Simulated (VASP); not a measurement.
A run of VASP 6.6.1:

Contents of INCAR:

```
SYSTEM = ZnCl2
  PREC = Accurate
  ENCUT = 520
  EDIFF = 1E-7
  ISMEAR = 0
  SIGMA = 0.05
  LREAL = .False.
  LASPH = .True.
  NELM = 100
  ALGO = Normal
  ISIF = 2
  LWAVE = .False.
  LCHARG = .False.
  GGA = PE
  IVDW = 12
  NBANDS = 35
```

Contents of KPOINTS:

```
regular mesh
0
Gamma
  6 6 2
  0 0 0
```

File POSCAR:

```
ZnCl2
1.0
    3.6802649873      0.0000000000      0.0000000000
    0.0000000000      3.6802649873      0.0000000000
    0.0000000000      0.0000000000     10.7503395395
Zn Cl
2 4
Direct
    0.0000000000      0.0000000000      0.0000000000
    0.5000000000      0.5000000000      0.5000000000
    0.0000000000      0.5000000000      0.1243843092
    0.0000000000      0.5000000000      0.6290353250
    0.5000000000      0.0000000000      0.3709646750
    0.5000000000      0.0000000000      0.8756156908
```

Potentials or basis: VASP PAW PBE potentials, release 64 (Zn, Cl).

Command:

```sh
$ cat potpaw_PBE.64/Zn/POTCAR potpaw_PBE.64/Cl/POTCAR > POTCAR
$ mpirun -np 1 vasp_std > vasp.out
```

Hardware: 1 thread of Intel(R) Xeon(R) Platinum 8488C (Sapphire Rapids) (shared host).

How long does it take, and how much memory?

It took 74 s on 1 thread of Intel(R) Xeon(R) Platinum 8488C (Sapphire Rapids), on a shared host, peak memory 0.29 GiB. Counts: scf iterations 16, k points 20.
